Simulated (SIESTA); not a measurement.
Mg3Si:

```xyz
4
Lattice="3.1273 0.0000 0.0000 0.0000 4.9352 0.0000 0.0000 0.0000 5.1963" Properties=species:S:1:pos:R:3 pbc="T T T"
Si    1.5636    0.0000    0.8541
Mg    1.5636    2.4676    4.3721
Mg    0.0000    2.4676    1.6965
Mg    0.0000    0.0000    3.4700
```

The cell comes from a database or a generator and needn't be the stable form of this composition.

```yaml
Program: SIESTA 5.4.2
Task: single point
Functional: PBEsol
Potentials_or_basis: PseudoDojo 0.4 standard (PBEsol files)
Basis: DZP (energy shift 0.003 Ry; two zetas on semicore shells)
Grid_cutoff: 800 Ry
Energy_shift: 0.003 Ry
k_mesh: 9 × 6 × 5
Occupations: fermi-dirac, width 0.05 eV
Spin: no spin polarisation
```

On this cell: pressure 0.6 GPa; largest force 0.043 eV/Å; band gap on the k mesh none (metal or under the smearing width).

The same run follows on a disturbed copy (atoms moved at random, drawn with an rms of 0.05 Å):

```xyz
4
Lattice="3.1273 0.0000 0.0000 0.0000 4.9352 0.0000 0.0000 0.0000 5.1963" Properties=species:S:1:pos:R:3 pbc="T T T"
Si    1.5748   -0.0426    0.8135
Mg    1.5657    2.4799    4.3095
Mg   -0.0053    2.4862    1.6970
Mg    0.0206   -0.0141    3.5052
```

Question: What does the disturbed cell give?

Answer: The energy (extrapolated to zero smearing) moves by +4.4 meV/atom; pressure 0.8 GPa; largest force 0.280 eV/Å; band gap on the k mesh none (metal or under the smearing width).

Forces in eV/Å, atoms in the order of the input:
```
Si  -0.005  0.136  0.151
Mg   0.016 -0.149  0.236
Mg   0.014 -0.145 -0.235
Mg  -0.026  0.157 -0.149
```

Stress tensor (GPa, compression positive):
```
 0.18 -0.01  0.07
-0.01  0.76  0.08
 0.07  0.08  1.32
```

Caveats: the basis of atomic orbitals isn't converged, which shifts pressures, moduli and gaps.

Of two timed runs behind this (PBEsol single point; inputs of 4 atoms), the shorter took 51 s of wall time and the longer 59 s, on one thread of Arm Neoverse V2. Launch command: `siesta < Mg3Si.fdf > Mg3Si.out 2>&1`. The hosts were shared, so the times are rough.
